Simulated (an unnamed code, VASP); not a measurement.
# Two plane-wave programs on CuO

```
Cu O
1.0
     0.00000    2.18531    2.18531
     2.18531    0.00000    2.18531
     2.18531    2.18531    0.00000
Cu O
1 1
Cartesian
  0.0000 0.0000 0.0000
  2.1853 2.1853 2.1853
```

Alike in both runs: task single point; functional PBE; k mesh 18 × 18 × 18; occupations gaussian, width 0.1 eV; no spin polarisation.

|  | VASP | unnamed code |
| --- | --- | --- |
| version | VASP 6.6.1 | unnamed code |
| potentials or method | VASP PAW PBE potentials, release 64 (Cu, O) | scalar-relativistic, plane waves, PAW |
| plane-wave cutoff (eV) | 520 | 420 |
| valence electrons in the cell | 17 | 25 |

```tsv
	VASP	unnamed code	unnamed code less VASP
gap on the k mesh at the Fermi level (eV)	none	none	-
pressure (GPa)	-12.6	-12.6	-0.06
```

A gap of «none» marks a metal or a gap that the smearing closes. The two sets of potentials don't hold the same shells in valence.

Caveats: an odd number of electrons without spin polarisation forces a metal; a magnetic or distorted state may lie lower; the run has no spin polarisation; semilocal functionals often make such compounds metallic where correlation or magnetic order opens a gap, which also shifts bond lengths.

Run times:

|  | VASP | unnamed code |
| --- | --- | --- |
| wall time | not given | 8.6 s |
| run on | 1 core | 1 thread |
| processor | Intel Xeon Platinum 8488C (Sapphire Rapids) | not recorded |
| launch command | `mpirun -np 1 vasp_std > vasp.out` | `dft run input.yaml --threads 1 --pin off --max-ram 2560MiB --backend cpu --events-out ev --progress --plain --runs-dir out` |

Each time is that of a single run on a host shared with other jobs, which can slow it. A run may also have computed things that aren't shown. The unnamed code was a development build. These times show the scale of the cost.
